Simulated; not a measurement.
A plane-wave DFT run (scalar-relativistic PAW potentials unless the input names others): input and command.

```yaml
crystal:
  lattice:
    - [3.2639862976, 0.0, 0.0]
    - [-1.6319931488, 2.8266950513, 0.0]
    - [0.0, 0.0, 10.7134442895]
  atoms:
    - { symbol: In, position: [-0.0245085189, 0.0, 0.9978595314] }
    - { symbol: Ga, position: [0.7470897984, 0.3333333333, 0.2593647527] }
    - { symbol: Ga, position: [0.5942739061, 0.3333333333, 0.7380161631] }
    - { symbol: Ga, position: [0.0308087307, 0.0, 0.4985515034] }
    - { symbol: "N", position: [0.6488854223, 0.3333333333, 0.0798371275] }
    - { symbol: "N", position: [0.6876577878, 0.3333333333, 0.5561001565] }
    - { symbol: "N", position: [0.0726375613, 0.0, 0.3167078635] }
    - { symbol: "N", position: [-0.0682769067, 0.0, 0.7953639019] }
basis:
  ecutwfc: 420
kpoints:
  mp_grid: { grid: [12, 12, 4] }
hamiltonian:
  xc: pbesol
scf:
  occupations: { method: gaussian, width: 0.05 }
  convergence: { dr2_threshold: 0.0 }
  max_iter: 75
output:
  forces: true
  eigenvalues: true
  stress: true
```

```bash
dft run input.yaml --threads 2 --pin off --max-ram 5120MiB --backend cpu --events-out ev --progress --plain --runs-dir out
```

Question: What is wrong with this input?

Answer: The program refuses it, because of an SCF threshold below what rounding errors let most runs reach (scf.convergence.dr2_threshold: not typed → 0.0). Without that key it is accepted.

Abridged log:
```
Error: invalid value for `scf.convergence.dr2_threshold`: must be finite and > 0; got 0 eV
```